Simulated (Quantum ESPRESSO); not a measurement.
# BaS (Fm-3m) in Quantum ESPRESSO: a series of runs

One crystal, BaS, is run at these levels: PBE, HSE06; tasks: single point.

Program: Quantum ESPRESSO 7.5. These are calculated values, not measurements. Logs are shortened: lines on timing, memory, paths and dates and some standing lists are left out, and cuts for length are marked.

**The experiment to reproduce.**

From a printed reference work, monograph, original work of 1988, for a bulk crystal of BaS at 2 K: band gap 3.806 eV (indirect).

The runs below are set against these values where they give the same quantity.

## (1) The structure

It takes space group Fm-3m (No. 225, cubic). The conventional cell has a = 6.388 Å, b = 6.388 Å, c = 6.388 Å, α = 90.00°, β = 90.00°, γ = 90.00°. Ba (site symmetry m-3m) has 6 S at 3.19 Å as nearest neighbours. S (site symmetry m-3m) is surrounded by 6 Ba at 3.19 Å.

## (2) Single point, PBE

pw.in

```
&CONTROL
  calculation = 'scf'
  prefix = 'pwscf'
  outdir = './tmp'
  pseudo_dir = './pseudo'
  tprnfor = .true.
  tstress = .true.
  disk_io = 'nowf'
/
&SYSTEM
  ibrav = 0
  nat = 2
  ntyp = 2
  ecutwfc = 52
  nbnd = 14
  occupations = 'smearing'
  smearing = 'fd'
  degauss = 0.00367493
/
&ELECTRONS
  conv_thr = 4d-10
  electron_maxstep = 120
  mixing_beta = 0.5
/
ATOMIC_SPECIES
Ba   137.3270 Ba_ONCV_PBE-1.2.upf
S     32.0600 S_ONCV_PBE-1.2.upf
CELL_PARAMETERS angstrom
   0.0000000000    3.1937500000    3.1937500000
   3.1937500000    0.0000000000    3.1937500000
   3.1937500000    3.1937500000    0.0000000000
ATOMIC_POSITIONS crystal
Ba     0.0000000000    0.0000000000    0.0000000000
S      0.5000000000    0.5000000000    0.5000000000
K_POINTS automatic
6 6 6 0 0 0
```

Potentials or basis: SG15 PBE 1.2.

Launch:

```console
OMP_NUM_THREADS=1 mpirun -n 4 pw.x -nk 4 -in pw.in > pw.out
```

pw.out:

```text
This program is part of the open-source Quantum ESPRESSO suite
     for quantum simulation of materials; please cite
[... 6 lines left out ...]
     using ibrav=0 with symmetry is DISCOURAGED, use correct ibrav instead

     K-points division:     npool     =       4
     Subspace diagonalization in iterative solution of the eigenvalue problem:
     a serial algorithm will be used

     G-vector sticks info
     --------------------
     sticks:   dense  smooth     PW     G-vecs:    dense   smooth      PW
     Sum        1039    1039    313                22219    22219    3695

     Using Slab Decomposition

     bravais-lattice index     =            0
     lattice parameter (alat)  =       8.5352  a.u.
     unit-cell volume          =     439.6725 (a.u.)^3
     number of atoms/cell      =            2
     number of atomic types    =            2
     number of electrons       =        16.00
     number of Kohn-Sham states=           14
     kinetic-energy cutoff     =      52.0000  Ry
     charge density cutoff     =     208.0000  Ry
     scf convergence threshold =      4.0E-10
     mixing beta               =       0.5000
     number of iterations used =            8  plain     mixing
     Exchange-correlation= PBE
                           (   1   4   3   4   0   0   0)

     celldm(1)=   8.535221  celldm(2)=   0.000000  celldm(3)=   0.000000
     celldm(4)=   0.000000  celldm(5)=   0.000000  celldm(6)=   0.000000

     crystal axes: (cart. coord. in units of alat)
               a(1) = (   0.000000   0.707107   0.707107 )
               a(2) = (   0.707107   0.000000   0.707107 )
               a(3) = (   0.707107   0.707107   0.000000 )

     reciprocal axes: (cart. coord. in units 2 pi/alat)
               b(1) = ( -0.707107  0.707107  0.707107 )
               b(2) = (  0.707107 -0.707107  0.707107 )
               b(3) = (  0.707107  0.707107 -0.707107 )

     PseudoPot. # 1 for Ba read from file:
     Ba_ONCV_PBE-1.2.upf
     Pseudo is Norm-conserving, Zval = 10.0
     Generated using ONCVPSP code by D. R. Hamann
     Using radial grid of  602 points,  8 beta functions with:
                l(1) =   0
                l(2) =   0
                l(3) =   1
                l(4) =   1
                l(5) =   2
                l(6) =   2
                l(7) =   3
                l(8) =   3

     PseudoPot. # 2 for S  read from file:
     S_ONCV_PBE-1.2.upf
     Pseudo is Norm-conserving, Zval =  6.0
     Generated using ONCVPSP code by D. R. Hamann
     Using radial grid of  602 points,  4 beta functions with:
                l(1) =   0
                l(2) =   0
                l(3) =   1
                l(4) =   1

     atomic species   valence    mass     pseudopotential
     Ba               10.00   137.32700     Ba( 1.00)
     S                 6.00    32.06000     S ( 1.00)

     48 Sym. Ops., with inversion, found

   Cartesian axes

     site n.     atom                  positions (alat units)
         1        Ba     tau(   1) = (   0.0000000   0.0000000   0.0000000  )
         2        S      tau(   2) = (   0.7071068   0.7071068   0.7071068  )

     number of k points=    16  Fermi-Dirac smearing, width (Ry)=  0.0037
                       cart. coord. in units 2pi/alat
        k(    1) = (   0.0000000   0.0000000   0.0000000), wk =   0.0092593
        k(    2) = (   0.1178511   0.1178511  -0.1178511), wk =   0.0740741
        k(    3) = (   0.2357023   0.2357023  -0.2357023), wk =   0.0740741
        k(    4) = (  -0.3535534  -0.3535534   0.3535534), wk =   0.0370370
        k(    5) = (   0.2357023   0.0000000  -0.0000000), wk =   0.0555556
        k(    6) = (   0.3535534   0.1178511  -0.1178511), wk =   0.2222222
[... 8 lines left out ...]
        k(   15) = (  -0.1178511  -0.3535534   0.5892557), wk =   0.2222222
        k(   16) = (  -0.7071068   0.2357023   0.0000000), wk =   0.1111111

     Dense  grid:    22219 G-vectors     FFT dimensions: (  40,  40,  40)

     Initial potential from superposition of free atoms

     starting charge      15.5979, renormalised to      16.0000
     Starting wfcs are random

     Self-consistent Calculation

     iteration #  1     ecut=    52.00 Ry     beta= 0.50
     Davidson diagonalization with overlap
     ethr =  1.00E-02,  avg # of iterations =  8.4

     total energy              =     -72.16581528 Ry
     estimated scf accuracy    <       0.20035532 Ry
[... 50 lines left out ...]
     iteration #  9     ecut=    52.00 Ry     beta= 0.50
     Davidson diagonalization with overlap
     ethr =  1.44E-11,  avg # of iterations =  2.0

     End of self-consistent calculation

          k = 0.0000 0.0000 0.0000 (  2733 PWs)   bands (ev):

   -20.1853  -5.2522  -5.2522  -5.2522  -4.5394   5.7527   5.7527   5.7527
     9.4398   9.7288   9.7288   9.7288  10.6592  10.6592

          k = 0.1179 0.1179-0.1179 (  2770 PWs)   bands (ev):

   -20.1742  -5.7187  -5.2618  -5.2618  -4.0518   5.1340   5.4381   5.4381
     9.7265  10.1145  10.1145  10.3993  11.3871  11.3871

          k = 0.2357 0.2357-0.2357 (  2785 PWs)   bands (ev):

   -20.1517  -6.2218  -5.2807  -5.2807  -3.5030   4.2555   4.9451   4.9451
    10.2244  11.1562  11.1562  11.8591  13.0351  13.0351

          k =-0.3536-0.3536 0.3536 (  2788 PWs)   bands (ev):

   -20.1404  -6.4103  -5.2901  -5.2901  -3.2892   3.8987   4.7405   4.7405
    11.3174  11.3885  12.1629  12.1629  13.6390  13.6390

          k = 0.2357 0.0000-0.0000 (  2770 PWs)   bands (ev):

   -20.1706  -5.7072  -5.3008  -5.3008  -4.0329   4.7934   5.6536   5.6536
     9.0950  10.0962  10.6032  10.6032  10.8843  12.4883

          k = 0.3536 0.1179-0.1179 (  2790 PWs)   bands (ev):

   -20.1521  -6.0301  -5.3344  -5.3287  -3.7479   4.4443   5.2362   5.3565
     9.1213  11.1249  11.5064  11.6012  11.7884  13.8317

          k =-0.2357-0.4714 0.4714 (  2792 PWs)   bands (ev):
[... 6 lines left out ...]
   -20.1407  -6.2342  -5.4128  -5.2912  -3.4997   4.1824   4.7978   5.1608
    10.3731  11.2916  11.3652  12.1654  13.1517  14.5745

          k = 0.0000-0.2357 0.2357 (  2790 PWs)   bands (ev):

   -20.1593  -5.9919  -5.3565  -5.2570  -3.7335   4.5338   5.0066   5.5096
     9.7546  10.3598  10.6733  11.3432  12.2535  12.9000

          k = 0.4714 0.0000-0.0000 (  2798 PWs)   bands (ev):

   -20.1415  -5.8814  -5.3969  -5.3969  -4.0666   4.7021   5.6123   5.6123
     8.2762  11.0571  11.4355  12.4850  12.4850  14.3752

          k =-0.1179-0.5893 0.5893 (  2784 PWs)   bands (ev):
[... 6 lines left out ...]
   -20.1301  -6.0393  -5.6014  -5.3549  -3.7478   4.5532   5.0038   5.2886
     9.8361  11.1329  12.0283  12.1969  13.8068  14.1402

          k =-0.7071 0.0000 0.0000 (  2778 PWs)   bands (ev):

   -20.1272  -5.7385  -5.4444  -5.4444  -4.4518   5.3048   5.6471   5.6471
     7.9665  11.7997  11.8715  13.3541  13.3542  13.5057

          k =-0.2357-0.4714 0.7071 (  2781 PWs)   bands (ev):
[... 6 lines left out ...]
   -20.1301  -6.0526  -5.5217  -5.4250  -3.7437   4.5365   5.1189   5.1842
    10.2257  10.3333  12.4380  12.7632  13.1445  14.2843

          k =-0.7071 0.2357 0.0000 (  2786 PWs)   bands (ev):

   -20.1268  -5.7330  -5.6672  -5.5202  -4.0169   4.9095   5.2956   5.4249
     9.0114  11.2632  12.0223  12.7953  13.3722  14.0350

     the Fermi energy is     6.9727 ev

!    total energy              =     -72.22890407 Ry
     estimated scf accuracy    <          1.0E-11 Ry
     smearing contrib. (-TS)   =      -0.00000000 Ry
     internal energy E=F+TS    =     -72.22890407 Ry

     The total energy is F=E-TS. E is the sum of the following terms:
     one-electron contribution =      -7.26028890 Ry
     hartree contribution      =       9.53738804 Ry
     xc contribution           =     -12.01469478 Ry
     ewald contribution        =     -62.49130843 Ry

     convergence has been achieved in   9 iterations

     Forces acting on atoms (cartesian axes, Ry/au):

     atom    1 type  1   force =     0.00000000    0.00000000    0.00000000
     atom    2 type  2   force =    -0.00000000   -0.00000000   -0.00000000

     Total force =     0.000000     Total SCF correction =     0.000000

     Computing stress (Cartesian axis) and pressure

          total   stress  (Ry/bohr**3)                   (kbar)     P=        7.83
   0.00005323   0.00000000  -0.00000000            7.83        0.00       -0.00
   0.00000000   0.00005323  -0.00000000            0.00        7.83       -0.00
  -0.00000000  -0.00000000   0.00005323           -0.00       -0.00        7.83

=------------------------------------------------------------------------------=
   JOB DONE.
=------------------------------------------------------------------------------=
```

It took 3.8 s on 4 MPI ranks of Intel Xeon 6975P-C (Granite Rapids), shared host; peak memory 0.24 GiB.

Results:

```yaml
Free_energy: -982.7243 eV
Pressure: 0.8 GPa
Band_gap_on_the_k_mesh: 2.21 eV, indirect (least direct gap 2.32 eV)
```

Levels at points of the mesh, in eV from the valence-band top:
```tsv
k point	band 4	band 5	band 6	band 7	band 8	band 9	band 10	band 11	band 12	band 13
(0.00, 0.00, 0.00)	-11.00	-10.29	0.00	0.00	0.00	3.69	3.98	3.98	3.98	4.91
(0.00, 0.00, -0.50)	-11.04	-9.04	-1.85	-1.01	-1.01	5.56	5.64	6.41	6.41	7.89
(0.00, -0.50, -0.50)	-11.20	-10.20	-0.45	-0.11	-0.11	2.21	6.05	6.12	7.60	7.60
```

Caveat: spin-orbit coupling is left out, which moves the levels of the heavy elements.

[end of part 1 of 2]
